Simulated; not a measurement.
# VOF3: field gradients at two levels of theory

Cell: a computed structure from the Materials Project (it need not be an observed phase), atoms as given.

```
V O F
1.0
     5.34304    0.00000    0.00000
     0.12959    5.55956    0.00000
     0.38041    0.19717    9.62519
V O F
4 4 12
Direct
  0.47894 0.78132 0.77340
  0.03570 0.53397 0.52722
  0.54309 0.26309 0.27646
  0.02106 0.03558 0.02033
  0.28401 0.94904 0.87153
  0.21136 0.69507 0.62535
  0.78106 0.29353 0.37119
  0.19648 0.19279 0.11301
  0.40144 0.99433 0.33911
  0.76392 0.78996 0.86552
  0.93056 0.74225 0.39932
  0.05614 0.73546 0.08288
  0.73452 0.53881 0.62057
  0.56397 0.50233 0.15196
  0.41459 0.48463 0.83070
  0.29731 0.45042 0.37729
  0.88947 0.24129 0.89853
  0.09939 0.23438 0.58358
  0.71134 0.05871 0.13102
  0.58565 0.98303 0.64103
```

Atoms are numbered from 1 in the order listed; like atoms form one site, named after its first atom.

First run. Computed with an electronic-structure code: DFT, PBE, plane waves and PAW, scalar-relativistic, 420 eV cutoff, Γ-centred 4×4×3 k-points, Fermi–Dirac smearing 0.02 eV.

```tsv
site	atom	V_zz (10²¹ V/m²)	η
V1	1	-7.21	0.76
V3	3	9.56	0.58
O6	6	-4.06	0.36
O7	7	3.63	0.88
O8	8	4.36	0.72
F9	9	-7.31	0.93
F11	11	8.05	0.61
F12	12	-6.95	0.99
F14	14	7.20	0.95
F15	15	7.95	0.37
F17	17	-7.32	0.90
F18	18	7.78	0.44
F19	19	12.89	0.32
F20	20	8.17	0.56
```

Second run. The same atoms and settings, except that the functional is r2SCAN and the cutoff is 500 eV.

Problem. What does the second run give?

Solution. 

| site | atom | V_zz | η | change of V_zz |
| --- | --- | --- | --- | --- |
| V1 | 1 | -7.33 | 0.71 | -0.12 |
| V3 | 3 | 9.23 | 0.65 | -0.33 |
| O6 | 6 | -4.34 | 0.39 | -0.28 |
| O7 | 7 | -3.78 | 0.91 | – |
| O8 | 8 | 4.34 | 0.90 | -0.02 |
| F9 | 9 | 7.65 | 0.96 | – |
| F11 | 11 | 8.70 | 0.54 | +0.65 |
| F12 | 12 | 7.54 | 0.88 | – |
| F14 | 14 | 7.80 | 0.85 | +0.60 |
| F15 | 15 | 8.62 | 0.33 | +0.67 |
| F17 | 17 | 7.52 | 0.98 | – |
| F18 | 18 | 8.42 | 0.39 | +0.64 |
| F19 | 19 | 13.04 | 0.33 | +0.15 |
| F20 | 20 | 8.81 | 0.50 | +0.64 |

The largest change of V_zz along a kept axis is on F15, from 7.95 to 8.62. In per cent, |V_zz| changes by -4 to +2 on V, -1 to +7 on O, +1 to +8 on F (all sites that start above 0.5, bar those whose gradient vanishes or changes sign or whose main axis turns by over 40°). Where |V_zz| stays above 0.1 and the axes keep their order, η moves most on O8, from 0.72 to 0.90. On F17, F9, F12, O7 the largest principal value lies along another axis in the second run, so the two V_zz can't be compared directly. The table leaves out 6 of the 20 sites, with |V_zz| up to 14.47; their tensors move by 0.52 at most along any direction. The statements above cover all sites.

For the first run: The largest force is 1.3 eV/Å, so the atoms aren't at the calculated equilibrium and relaxing them would move these values.
For the second run: At this cell the r2SCAN pressure is -8 GPa, so with r2SCAN the cell would shrink if it were relaxed. The entry's cell may itself be off. The largest force is 1.9 eV/Å, so the atoms aren't at the calculated equilibrium and relaxing them would move these values.

Of two timed runs behind this (inputs of 20 atoms), the shorter took 2.2 min of wall time and the longer 4.6 min, on one thread of Arm Neoverse V2. Launch command: `dft run input.yaml --threads 1 --pin off --max-ram 2560MiB --backend cpu --events-out ev --progress --plain --runs-dir out`. The hosts were shared, so the times are rough. The program was a development build.
